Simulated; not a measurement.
CH in its lowest state found on the top face of a (100) slab of TaN (P6/mmm (No. 191)), 8 planes, outer planes Ta (top) and TaN (bottom); 1 a cell of 15.11 Å², its atoms last:

```yaml
crystal:
  lattice:
    - [2.90359, 0.00000, 0.00000]
    - [0.00000, 5.20509, 0.00000]
    - [0.00000, 0.00000, 27.61290]
  atoms:
    - { symbol: Ta, position: [0.00000, 0.50000, 0.30783] }
    - { symbol: N, position: [0.00000, 0.00000, 0.30783] }
    - { symbol: Ta, position: [0.50000, 0.00000, 0.36224] }
    - { symbol: N, position: [0.00000, 0.25000, 0.38945] }
    - { symbol: N, position: [0.00000, 0.75000, 0.38945] }
    - { symbol: Ta, position: [0.50000, 0.50000, 0.41666] }
    - { symbol: Ta, position: [0.00058, 0.00000, 0.48797] }
    - { symbol: N, position: [0.00059, 0.50000, 0.47200] }
    - { symbol: Ta, position: [0.50160, 0.50000, 0.52601] }
    - { symbol: N, position: [0.99957, 0.76222, 0.55219] }
    - { symbol: N, position: [0.99957, 0.23778, 0.55219] }
    - { symbol: Ta, position: [0.47704, 0.00000, 0.58851] }
    - { symbol: C, position: [0.08445, 0.00000, 0.64672] }
    - { symbol: H, position: [0.97911, 0.00000, 0.68475] }
```

The calculation used DFT PBEsol, scalar-relativistic, plane waves, PAW. Plane waves to 420 eV, a k mesh through Γ of 10×6×1 on the computed 14-atom cell and Gaussian smearing (0.10 eV); no spin polarisation. The cell repeats along c with a dipole correction in the vacuum.

The clean top face has a work function of 4.02 eV. Adsorption changes the slab's dipole along +c by Δp = -0.0667 e·Å a cell (-0.32 D an adsorbate).

Problem. What change of work function does the Helmholtz equation give?

Solution. A sheet of dipoles makes a step in an electron's potential energy of −e·Δp/(ε0·A), and e/ε0 = 180.95 eV·Å for Δp in e·Å: −180.95 × (-0.0667)/15.11 = +0.80 eV. This is the change of φ(top) − φ(bottom). If the bottom face is unmoved, φ(top) becomes 4.82 eV.

Problem. How does that compare with the calculation?

Solution. φ(top) changes by +0.79 eV and φ(bottom) by 0.00 eV, so their difference changes by +0.79 eV. The bottom face hardly moves.

Problem. What does the sign say about the electrons?

Solution. The change of dipole points into the surface (negative end outward), so the work function rises. The molecule's own dipole can set this sign. Δp also holds the adsorbate's own dipole and the moves of the surface atoms, so it isn't a charge transfer alone.

Spin-orbit coupling is left out, which matters for the bands of heavy elements. Spin polarisation was left out, and a magnetic state may lie lower.

The reference crystal is a form of TaN, which isn't its usual structure.

Wall time of the runs, where recorded: PBEsol relaxation (4 runs, 2 to 14 atoms), 68 s to 6.9 min each on 1 to 4 threads; PBEsol cell relaxation (6 atoms), 5.1 min on one thread. They ran on various AMD EPYC, Arm Neoverse and Intel Xeon processors (where recorded). Launch command of the longest: `dft run input.yaml --threads 2 --pin off --max-ram 5120MiB --backend cpu --events-out ev --progress --plain --runs-dir out`. The times give a sense of scale, and aren't a controlled comparison. Some hosts were shared, so the times are rough. The program was a development build.
